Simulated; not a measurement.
A relaxation computed with an electronic-structure code, from input to last step.

```yaml
crystal:
  lattice:
    - [3.3755249183, 0.0, 0.0]
    - [-1.6877624591, 2.9232903304, 0.0]
    - [0.0, 0.0, 11.0439651355]
  atoms:
    - { symbol: In, position: [0.0, 0.0, 0.9994456207] }
    - { symbol: Ga, position: [0.6666666667, 0.3333333333, 0.2589579327] }
    - { symbol: Ga, position: [0.6666666667, 0.3333333333, 0.7377911921] }
    - { symbol: Ga, position: [0.0, 0.0, 0.4982815768] }
    - { symbol: "N", position: [0.6666666667, 0.3333333333, 0.0794241647] }
    - { symbol: "N", position: [0.6666666667, 0.3333333333, 0.555955673] }
    - { symbol: "N", position: [0.0, 0.0, 0.3165172338] }
    - { symbol: "N", position: [0.0, 0.0, 0.7954276061] }
basis:
  ecutwfc: 500
kpoints:
  mp_grid: { grid: [12, 12, 4] }
hamiltonian:
  xc: r2scan
scf:
  occupations: { method: gaussian, width: 0.02 }
output:
  forces: true
  stress: true
  eigenvalues: true
relax:
  adjacent_minimum: "off"
  f_tol: 0.01
  max_steps: 30
  cell: { stress_tol: 0.1, fix: [volume] }
```

```bash
dft run input.yaml --threads 2 --pin off --max-ram 5120MiB --backend cpu --events-out ev --progress --plain --runs-dir out
```

Method: DFT r2SCAN, scalar-relativistic, plane waves, PAW.

The volume is held at 1.1 times that of the relaxed cell.

Of 7 frames 6 are shown, positions in Å and forces in eV/Å; the SCF threshold varies from step to step. Steps run on the plane waves of an earlier cell, with a Pulay correction in the pressure. The basis is chosen afresh for the last frame, the zero of the energies, and at times for earlier ones too; energy and pressure can step there, also at an unchanged geometry. Where two frames share a geometry here, they differ by under 2 meV/atom and 0.3 GPa.

```xyz
8
Lattice="3.3755 0.0000 0.0000 -1.6878 2.9233 0.0000 0.0000 0.0000 11.0440" Properties=species:S:1:pos:R:3:forces:R:3 pbc="T T T" step=1 free_energy_over_end_meV_per_atom=0.14 pressure_GPa=-13.69
In    0.0000    0.0000   11.0378    0.0000    0.0000    0.1660
Ga    1.6878    0.9744    2.8599    0.0000    0.0000   -0.0601
Ga    1.6878    0.9744    8.1481    0.0000    0.0000   -0.0591
Ga    0.0000    0.0000    5.5030    0.0000    0.0000   -0.0509
N     1.6878    0.9744    0.8772    0.0000    0.0000   -0.0925
N     1.6878    0.9744    6.1400    0.0000    0.0000    0.0488
N     0.0000    0.0000    3.4956    0.0000    0.0000    0.0531
N     0.0000    0.0000    8.7847    0.0000    0.0000   -0.0051
8
Lattice="3.3766 0.0000 0.0000 -1.6883 2.9243 0.0000 0.0000 0.0000 11.0367" Properties=species:S:1:pos:R:3:forces:R:3 pbc="T T T" step=2 free_energy_over_end_meV_per_atom=0.01 pressure_GPa=-13.60
In    0.0000    0.0000   11.0409    0.0000    0.0000   -0.0282
Ga    1.6883    0.9748    2.8535    0.0000    0.0000    0.0001
Ga    1.6883    0.9748    8.1426    0.0000    0.0000   -0.0037
Ga    0.0000    0.0000    5.4972    0.0000    0.0000   -0.0116
N     1.6883    0.9748    0.8723    0.0000    0.0000    0.0205
N     1.6883    0.9748    6.1357    0.0000    0.0000    0.0107
N     0.0000    0.0000    3.4911    0.0000    0.0000    0.0147
N     0.0000    0.0000    8.7820    0.0000    0.0000   -0.0027
8
Lattice="3.3772 0.0000 0.0000 -1.6886 2.9248 0.0000 0.0000 0.0000 11.0329" Properties=species:S:1:pos:R:3:forces:R:3 pbc="T T T" step=3 free_energy_over_end_meV_per_atom=0.00 pressure_GPa=-13.60
In    0.0000    0.0000   11.0358    0.0000    0.0000   -0.0038
Ga    1.6886    0.9749    2.8534    0.0000    0.0000   -0.0064
Ga    1.6886    0.9749    8.1399    0.0000    0.0000   -0.0118
Ga    0.0000    0.0000    5.4959    0.0000    0.0000   -0.0129
N     1.6886    0.9749    0.8723    0.0000    0.0000    0.0060
N     1.6886    0.9749    6.1337    0.0000    0.0000    0.0119
N     0.0000    0.0000    3.4906    0.0000    0.0000    0.0121
N     0.0000    0.0000    8.7778    0.0000    0.0000    0.0048
8
Lattice="3.3772 0.0000 0.0000 -1.6886 2.9247 0.0000 0.0000 0.0000 11.0331" Properties=species:S:1:pos:R:3:forces:R:3 pbc="T T T" step=4 free_energy_over_end_meV_per_atom=0.00 pressure_GPa=-13.60
In    0.0000    0.0000   11.0357    0.0000    0.0000   -0.0091
Ga    1.6886    0.9749    2.8532    0.0000    0.0000    0.0028
Ga    1.6886    0.9749    8.1390    0.0000    0.0000    0.0059
Ga    0.0000    0.0000    5.4951    0.0000    0.0000    0.0128
N     1.6886    0.9749    0.8726    0.0000    0.0000    0.0064
N     1.6886    0.9749    6.1347    0.0000    0.0000   -0.0106
N     0.0000    0.0000    3.4921    0.0000    0.0000   -0.0130
N     0.0000    0.0000    8.7780    0.0000    0.0000    0.0049
8
Lattice="3.3773 0.0000 0.0000 -1.6886 2.9248 0.0000 0.0000 0.0000 11.0324" Properties=species:S:1:pos:R:3:forces:R:3 pbc="T T T" step=5 free_energy_over_end_meV_per_atom=0.00 pressure_GPa=-13.61
In    0.0000    0.0000   11.0346    0.0000    0.0000    0.0066
Ga    1.6886    0.9749    2.8528    0.0000    0.0000    0.0003
Ga    1.6886    0.9749    8.1390    0.0000    0.0000    0.0017
Ga    0.0000    0.0000    5.4953    0.0000    0.0000   -0.0062
N     1.6886    0.9749    0.8723    0.0000    0.0000    0.0012
N     1.6886    0.9749    6.1340    0.0000    0.0000    0.0031
N     0.0000    0.0000    3.4910    0.0000    0.0000    0.0035
N     0.0000    0.0000    8.7784    0.0000    0.0000   -0.0102
8
Lattice="3.3772 0.0000 0.0000 -1.6886 2.9247 0.0000 0.0000 0.0000 11.0330" Properties=species:S:1:pos:R:3:forces:R:3 pbc="T T T" step=7 free_energy_over_end_meV_per_atom=0.00 pressure_GPa=-13.60
In    0.0000    0.0000   11.0355    0.0000    0.0000    0.0002
Ga    1.6886    0.9749    2.8532    0.0000    0.0000   -0.0001
Ga    1.6886    0.9749    8.1392    0.0000    0.0000    0.0004
Ga    0.0000    0.0000    5.4953    0.0000    0.0000    0.0008
N     1.6886    0.9749    0.8727    0.0000    0.0000   -0.0003
N     1.6886    0.9749    6.1342    0.0000    0.0000   -0.0002
N     0.0000    0.0000    3.4913    0.0000    0.0000   -0.0001
N     0.0000    0.0000    8.7782    0.0000    0.0000   -0.0007
```

The run took 98 s on 2 threads of Intel(R) Xeon(R) 6975P-C (Granite Rapids) (shared host), peak memory 0.79 GiB.